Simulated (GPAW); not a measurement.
Runs of GPAW 26.7.0 on BN. It takes space group P6_3/mmc (No. 194, hexagonal). The conventional cell has a = 2.498 Å, b = 2.498 Å, c = 6.636 Å, α = 90.00°, β = 90.00°, γ = 120.00°. Around N (site symmetry -6m2) lie 3 B at 1.44 Å. B (site symmetry -6m2) is surrounded by 3 N at 1.44 Å. 

```tsv
task	level	potentials or basis	cell	k mesh	cutoff (eV)	maxiter	convergence	optimizer	fmax	max steps	gap on the mesh (eV)	pressure (GPa)	relaxed volume (Å³/atom)	largest force (eV/Å)
single point	PBE	GPAW PAW data sets (gpaw-data 1.2.1), pw	as given	10 × 10 × 4	600	120	default	-	-	-	4.24	-3.1	-	-
relaxation of cell and atoms	PBEsol	PAW data sets generated in the run's folder for this functional, pw	relaxed to 10 GPa	9 × 9 × 3	800	150	density=1e-05 forces=0.0001	BFGS	0.02 eV/Å	60	4.13	10.0	-	-
relaxation of cell and atoms	RPBE+D3	the program's PAW data sets (release 1.2.1) made for this functional, pw	relaxed	9 × 9 × 3	800	150	-	LBFGS	0.05 eV/Å	100	4.49	-0.7	-	-
relaxation of cell and atoms	PBEsol	PAW data sets generated in the run's folder for this functional, pw	relaxed	9 × 9 × 3	800	150	density=1e-05 forces=0.0001	BFGS	0.02 eV/Å	60	4.33	0.0	9.00	-
single point	TB-mBJ	GPAW PAW data sets for LDA (gpaw-data 1.2.1), pw	as given	10 × 10 × 4	800	150	-	-	-	-	5.91	-	-	-
relaxation of cell and atoms	r2SCAN+D4	GPAW PAW data sets (gpaw-data 1.2.1), pw	relaxed	9 × 9 × 3	800	150	-	LBFGS	0.05 eV/Å	100	(a)	0.1	8.70	0.04
single point	PBEsol	PAW data sets generated in the run's folder for this functional, pw	as given	12 × 12 × 4	800	150	-	-	-	-	4.19	1.4	-	-
relaxation of cell and atoms	PBEsol	PAW data sets generated in the run's folder for this functional, pw	relaxed to 5 GPa	9 × 9 × 3	800	150	density=1e-05 forces=0.0001	BFGS	0.02 eV/Å	60	4.17	5.1	-	-
relaxation of cell and atoms	PBEsol+D3(BJ)	PAW data sets generated in the run's folder for this functional, pw	relaxed	9 × 9 × 3	800	150	-	LBFGS	0.02 eV/Å	40	4.24	0.1	8.41	0.01
band structure	r2SCAN	GPAW PAW data sets (gpaw-data 1.2.1), pw	as given	9 × 9 × 3	800	150	-	-	-	-	5.02	(b)	-	0.01
band structure	PBEsol	PAW data sets generated in the run's folder for this functional, pw	as given	10 × 10 × 4	800	150	-	-	-	-	4.14	1.4	-	-
relaxation of cell and atoms	PBEsol	PAW data sets generated in the run's folder for this functional, pw	relaxed to 2 GPa	9 × 9 × 3	800	150	density=1e-05 forces=0.0001	BFGS	0.02 eV/Å	60	4.25	2.0	-	0.01
```

Alike in all rows: no spin polarisation; smearing fermi-dirac 0.05 eV.

**Question.** Fill in the values left out.

**Answer.** (a) 5.01; (b) 0.2.

Caveats: this functional lacks dispersion, which binds the layers, so the pressure and a relaxed spacing across them are unreliable (some runs); the real-space grid changes only in steps as the cell moves (some runs); an odd mesh through Γ misses points on the zone boundary, where band edges often lie (some runs); the PAW data sets were made with another functional, which shifts forces and pressure a little (some runs); the cutoff is short for stress and forces, so pressures can be off by a GPa or more (some runs); the volume moved by over 15 % at a fixed basis, so the end points are rough (some runs); a model potential gives levels but no total energy (some runs).

Time and hardware: 12 timed runs behind this (inputs of 4 atoms) needed 13 s to 19 min of wall time each (median 1.7 min), on one thread of various Arm Neoverse and Intel Xeon processors. For example: PBE single point, 13 s; PBEsol band structure, 58 s; PBEsol+D3(BJ) cell relaxation, 73 s; PBEsol cell relaxation (4 runs), 61 s to 2.9 min each; TB-mBJ single point, 2.5 min; r2SCAN+D4 cell relaxation, 19 min. This isn't a like-for-like benchmark. The hosts were shared, so the times are rough.
